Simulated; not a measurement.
The calculation used DFT PBE, scalar-relativistic, plane waves, PAW. Settings: cutoff 420 eV, Γ-centred meshes spaced at most about 0.3 Å⁻¹, and about 0.25 Å⁻¹ or finer for metals (2π included), Gaussian smearing. No spin polarisation.

These are static total energies at zero pressure.

Two forms of CdSe₂ were relaxed alike.

A.

```
Cd Se
1.0
     2.14783    1.24005    5.13363
    -2.14783    1.24005    5.13363
     0.00000   -2.48011    5.13363
Cd Se
1 2
Cartesian
  0.0000 0.0000 15.3981
  0.0000 0.0000 3.8039
  0.0000 0.0000 6.4666
```

B.

```
Cd Se
1.0
     6.74226    0.00000    0.00000
     0.00000    6.74226    0.00000
     0.00000    0.00000    6.74226
Cd Se
4 8
Direct
  0.50000 0.50000 0.00000
  0.50000 0.00000 0.50000
  0.00000 0.50000 0.50000
  0.00000 0.00000 0.00000
  0.10260 0.89740 0.39740
  0.89740 0.39740 0.10260
  0.39740 0.10260 0.89740
  0.60260 0.60260 0.60260
  0.89740 0.10260 0.60260
  0.10260 0.60260 0.89740
  0.60260 0.89740 0.10260
  0.39740 0.39740 0.39740
```

Question: Which form is favoured at zero pressure, and by what margin per atom?

Answer: B is lower, by 275 meV/atom. A has space group R3m (No. 160), 27.3 Å³/atom and no gap on its mesh; B has the pyrite type, space group Pa-3 (No. 205), 25.5 Å³/atom and a gap of 0.70 eV. B holds Se–Se pairs (shortest 2.40 Å); in A the shortest Se–Se distance is 2.66 Å, near bonding range too. In A, around Cd lie 6 Se at 2.81–2.82 Å; Se on its first site has 1 Se at 2.66 Å and 3 Cd at 2.81 Å; around Se on its second site lie 1 Se at 2.66 Å and 3 Cd at 2.82 Å. In B, Cd has 6 Se at 2.85 Å; Se is surrounded by 1 Se at 2.40 Å and 3 Cd at 2.85 Å. Origin: A, invented; B, reached from a Materials Project cell. Shaken at random and relaxed again, B came back.

Weakly bound directions are ill-defined at this level, which has no dispersion term (R3m), and this can change margins and order among such cells. Kohn–Sham gaps at this level usually fall short of measured ones. Cells without such a test can be saddle points.
